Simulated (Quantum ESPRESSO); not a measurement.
# AlP (F-43m) in Quantum ESPRESSO: a series of runs, part 2 of 2

Quantum ESPRESSO 7.5. Earlier steps stand in the parts before.

## 3. Single point, LDA, 19.03 Å³/atom

Contents of pw.in:

```
&CONTROL
  calculation = 'scf'
  prefix = 'pwscf'
  outdir = './tmp'
  pseudo_dir = './pseudo'
  tprnfor = .true.
  tstress = .true.
  disk_io = 'nowf'
/
&SYSTEM
  ibrav = 0
  nat = 2
  ntyp = 2
  ecutwfc = 48
  nbnd = 9
  occupations = 'smearing'
  smearing = 'fd'
  degauss = 0.00367493
/
&ELECTRONS
  conv_thr = 4d-10
  electron_maxstep = 120
  mixing_beta = 0.5
/
ATOMIC_SPECIES
P     30.9738 P.upf
Al    26.9815 Al.upf
CELL_PARAMETERS angstrom
   0.0000000000    2.6698619393    2.6698619393
   2.6698619393    0.0000000000    2.6698619393
   2.6698619393    2.6698619393    0.0000000000
ATOMIC_POSITIONS crystal
P      0.7500000000    0.7500000000    0.7500000000
Al     0.0000000000    0.0000000000    0.0000000000
K_POINTS automatic
8 8 8 0 0 0
```

Potentials or basis: PseudoDojo 0.4.1 SR LDA standard.

Command:

```sh
$ OMP_NUM_THREADS=1 pw.x -in pw.in > pw.out
```

pw.out:

```text
This program is part of the open-source Quantum ESPRESSO suite
     for quantum simulation of materials; please cite
[... 9 lines left out ...]
     --------------------
     sticks:   dense  smooth     PW     G-vecs:    dense   smooth      PW
     Sum         673     673    211                11575    11575    1989

     Using Slab Decomposition

     bravais-lattice index     =            0
     lattice parameter (alat)  =       7.1351  a.u.
     unit-cell volume          =     256.8579 (a.u.)^3
     number of atoms/cell      =            2
     number of atomic types    =            2
     number of electrons       =         8.00
     number of Kohn-Sham states=            9
     kinetic-energy cutoff     =      48.0000  Ry
     charge density cutoff     =     192.0000  Ry
     scf convergence threshold =      4.0E-10
     mixing beta               =       0.5000
     number of iterations used =            8  plain     mixing
     Exchange-correlation= SLA  PW   NOGX NOGC
                           (   1   4   0   0   0   0   0)

     celldm(1)=   7.135143  celldm(2)=   0.000000  celldm(3)=   0.000000
     celldm(4)=   0.000000  celldm(5)=   0.000000  celldm(6)=   0.000000

     crystal axes: (cart. coord. in units of alat)
               a(1) = (   0.000000   0.707107   0.707107 )
               a(2) = (   0.707107   0.000000   0.707107 )
               a(3) = (   0.707107   0.707107   0.000000 )

     reciprocal axes: (cart. coord. in units 2 pi/alat)
               b(1) = ( -0.707107  0.707107  0.707107 )
               b(2) = (  0.707107 -0.707107  0.707107 )
               b(3) = (  0.707107  0.707107 -0.707107 )

     PseudoPot. # 1 for P  read from file:
     P.upf
[... 75 lines left out ...]
     iteration #  1     ecut=    48.00 Ry     beta= 0.50
     Davidson diagonalization with overlap
     ethr =  1.00E-02,  avg # of iterations =  6.9

     total energy              =     -18.70929019 Ry
     estimated scf accuracy    <       0.09853207 Ry
[... 43 lines left out ...]
     iteration #  8     ecut=    48.00 Ry     beta= 0.50
     Davidson diagonalization with overlap
     ethr =  3.66E-11,  avg # of iterations =  2.0

     End of self-consistent calculation

          k = 0.0000 0.0000 0.0000 (  1459 PWs)   bands (ev):

    -6.4152   5.4933   5.4933   5.4933   9.1570  10.0594  10.0594  10.0594
    14.3732
[... 93 lines left out ...]
    -3.8452   0.2280   1.7596   3.6323   7.7480  10.6127  14.1239  14.4677
    15.1868

          k =-0.7071 0.0000 0.0000 (  1428 PWs)   bands (ev):

    -3.8151  -0.0934   3.2350   3.2350   6.8163   7.8092  16.9435  16.9436
    18.0630

          k = 0.3536 0.1768 0.0000 (  1432 PWs)   bands (ev):
[... 26 lines left out ...]
    -4.0567   0.4512   1.8600   3.5012   9.2671  11.1570  11.8565  13.5500
    14.8512

          k =-0.7071 0.1768-0.0000 (  1436 PWs)   bands (ev):

    -3.7843   0.0940   2.6200   2.7693   7.9853   9.0140  14.3365  14.7416
    17.0518

          k =-0.7071 0.3536 0.0000 (  1448 PWs)   bands (ev):

    -3.7526   0.3589   2.0276   2.4160   9.7365  11.5580  11.6566  11.9760
    17.1238

     the Fermi energy is     6.1637 ev

!    total energy              =     -18.72244927 Ry
     estimated scf accuracy    <          7.6E-12 Ry
     smearing contrib. (-TS)   =      -0.00000000 Ry
     internal energy E=F+TS    =     -18.72244926 Ry

     The total energy is F=E-TS. E is the sum of the following terms:
     one-electron contribution =       3.77855687 Ry
     hartree contribution      =       1.74434976 Ry
     xc contribution           =      -6.41260960 Ry
     ewald contribution        =     -17.83274629 Ry

     convergence has been achieved in   8 iterations

     Forces acting on atoms (cartesian axes, Ry/au):

     atom    1 type  1   force =    -0.00000000    0.00000000   -0.00000000
     atom    2 type  2   force =     0.00000000   -0.00000000   -0.00000000

     Total force =     0.000000     Total SCF correction =     0.000000

     Computing stress (Cartesian axis) and pressure

          total   stress  (Ry/bohr**3)                   (kbar)     P=       47.79
   0.00032484  -0.00000000  -0.00000000           47.79       -0.00       -0.00
  -0.00000000   0.00032484   0.00000000           -0.00       47.79        0.00
  -0.00000000   0.00000000   0.00032484           -0.00        0.00       47.79

=------------------------------------------------------------------------------=
   JOB DONE.
=------------------------------------------------------------------------------=
```

Wall time 4.2 s (1 thread of Arm Neoverse V1, shared host); peak memory 0.09 GiB.

What came out:

* Free energy: -254.7319 eV
* Pressure: 4.8 GPa
* Band gap on the k mesh: 1.32 eV, indirect (least direct gap 3.58 eV)

## 4. Single point, LDA, 19.44 Å³/atom

pw.in, as its differences from that of step 3:

```diff
@@ -28,5 +28,5 @@
 CELL_PARAMETERS angstrom
-   0.0000000000    2.6698619393    2.6698619393
-   2.6698619393    0.0000000000    2.6698619393
-   2.6698619393    2.6698619393    0.0000000000
+   0.0000000000    2.6886644034    2.6886644034
+   2.6886644034    0.0000000000    2.6886644034
+   2.6886644034    2.6886644034    0.0000000000
 ATOMIC_POSITIONS crystal
```

Command:

```sh
$ OMP_NUM_THREADS=1 pw.x -in pw.in > pw.out
```

It took 4.2 s on 1 thread of Arm Neoverse V1, shared host; peak memory 0.09 GiB.

The run converged. Its results:

```
Free energy            : -254.7505 eV
Pressure               : 2.6 GPa
Band gap on the k mesh : 1.37 eV, indirect (least direct gap 3.48 eV)
```

## 5. Single point, LDA, 19.84 Å³/atom

pw.in, as its differences from that of step 4:

```diff
@@ -28,5 +28,5 @@
 CELL_PARAMETERS angstrom
-   0.0000000000    2.6886644034    2.6886644034
-   2.6886644034    0.0000000000    2.6886644034
-   2.6886644034    2.6886644034    0.0000000000
+   0.0000000000    2.7072075025    2.7072075025
+   2.7072075025    0.0000000000    2.7072075025
+   2.7072075025    2.7072075025    0.0000000000
 ATOMIC_POSITIONS crystal
```

Command:

```sh
$ OMP_NUM_THREADS=1 pw.x -in pw.in > pw.out
```

It took 4.2 s on 1 thread of Arm Neoverse V1, shared host; peak memory 0.09 GiB.

It converged, with:

| Property | Result |
| --- | --- |
| Free energy | -254.7585 eV |
| Pressure | 0.6 GPa |
| Band gap on the k mesh | 1.41 eV, indirect (least direct gap 3.30 eV) |

## 6. Single point, LDA, 20.25 Å³/atom

pw.in, as its differences from that of step 5:

```diff
@@ -28,5 +28,5 @@
 CELL_PARAMETERS angstrom
-   0.0000000000    2.7072075025    2.7072075025
-   2.7072075025    0.0000000000    2.7072075025
-   2.7072075025    2.7072075025    0.0000000000
+   0.0000000000    2.7255000000    2.7255000000
+   2.7255000000    0.0000000000    2.7255000000
+   2.7255000000    2.7255000000    0.0000000000
 ATOMIC_POSITIONS crystal
```

Potentials or basis: PseudoDojo 0.4.1 SR LDA standard.

Command:

```sh
$ OMP_NUM_THREADS=1 pw.x -in pw.in > pw.out
```

Wall time 7.2 s (1 thread of Arm Neoverse V1, shared host); peak memory 0.09 GiB.

It converged, with:

```yaml
Free_energy: -254.7570 eV
Pressure: -1.2 GPa
Band_gap_on_the_k_mesh: 1.44 eV, indirect (least direct gap 3.13 eV)
```

## 7. Single point, LDA, 20.65 Å³/atom

pw.in, as its differences from that of step 6:

```diff
@@ -28,5 +28,5 @@
 CELL_PARAMETERS angstrom
-   0.0000000000    2.7255000000    2.7255000000
-   2.7255000000    0.0000000000    2.7255000000
-   2.7255000000    2.7255000000    0.0000000000
+   0.0000000000    2.7435501949    2.7435501949
+   2.7435501949    0.0000000000    2.7435501949
+   2.7435501949    2.7435501949    0.0000000000
 ATOMIC_POSITIONS crystal
```

Command:

```sh
$ OMP_NUM_THREADS=1 pw.x -in pw.in > pw.out
```

Wall time 7.2 s (1 thread of Arm Neoverse V1, shared host); peak memory 0.09 GiB.

The run converged. Its results:

- Free energy: -254.7469 eV
- Pressure: -2.8 GPa
- Band gap on the k mesh: 1.48 eV, indirect (least direct gap 2.96 eV)

## 8. Single point, LDA, 21.06 Å³/atom

pw.in, as its differences from that of step 7:

```diff
@@ -28,5 +28,5 @@
 CELL_PARAMETERS angstrom
-   0.0000000000    2.7435501949    2.7435501949
-   2.7435501949    0.0000000000    2.7435501949
-   2.7435501949    2.7435501949    0.0000000000
+   0.0000000000    2.7613659551    2.7613659551
+   2.7613659551    0.0000000000    2.7613659551
+   2.7613659551    2.7613659551    0.0000000000
 ATOMIC_POSITIONS crystal
```

Command:

```sh
$ OMP_NUM_THREADS=1 pw.x -in pw.in > pw.out
```

Run time: 7.5 s. Hardware: 1 thread of Arm Neoverse V1, shared host; peak memory 0.09 GiB.

It converged, with:

* Free energy: -254.7292 eV
* Pressure: -4.2 GPa
* Band gap on the k mesh: 1.52 eV, indirect (least direct gap 2.80 eV)

## 9. Single point, LDA, 21.46 Å³/atom

pw.in, as its differences from that of step 8:

```diff
@@ -28,5 +28,5 @@
 CELL_PARAMETERS angstrom
-   0.0000000000    2.7613659551    2.7613659551
-   2.7613659551    0.0000000000    2.7613659551
-   2.7613659551    2.7613659551    0.0000000000
+   0.0000000000    2.7789547475    2.7789547475
+   2.7789547475    0.0000000000    2.7789547475
+   2.7789547475    2.7789547475    0.0000000000
 ATOMIC_POSITIONS crystal
```

Potentials or basis: PseudoDojo 0.4.1 SR LDA standard.

Command:

```sh
$ OMP_NUM_THREADS=1 pw.x -in pw.in > pw.out
```

It took 8.2 s on 1 thread of Arm Neoverse V1, shared host; peak memory 0.09 GiB.

Results (log left out):

```yaml
Free_energy: -254.7044 eV
Pressure: -5.5 GPa
Band_gap_on_the_k_mesh: 1.55 eV, indirect (least direct gap 2.64 eV)
```

## 10. Equation of state, LDA

This step only gathers the single runs of the series.

Results:

| Item | Value |
| --- | --- |
| Equilibrium volume | 19.98 Å³/atom |
| Bulk modulus | 89 GPa |
| Pressure derivative of the bulk modulus | 4.1 |

Energy against volume, from the lowest point:
| volume (Å³/atom) | energy (meV/atom) |
| --- | --- |
| 19.031 | 13.29 |
| 19.436 | 4.01 |
| 19.841 | 0.00 |
| 20.246 | 0.74 |
| 20.651 | 5.77 |
| 21.056 | 14.65 |
| 21.461 | 27.02 |

LDA usually gives volumes a few per cent too small. Zero-point motion and thermal expansion aren't in these numbers.

## 11. How close it comes

Step 2. A measured gap of AlP is 2.505 eV (indirect; 4.2 K; a printed reference work, data compilation); the calculated 1.44 eV misses it by -1.06 eV. The value is that of LDA, without temperature or zero-point motion. Semilocal functionals fall short of measured gaps as a rule.
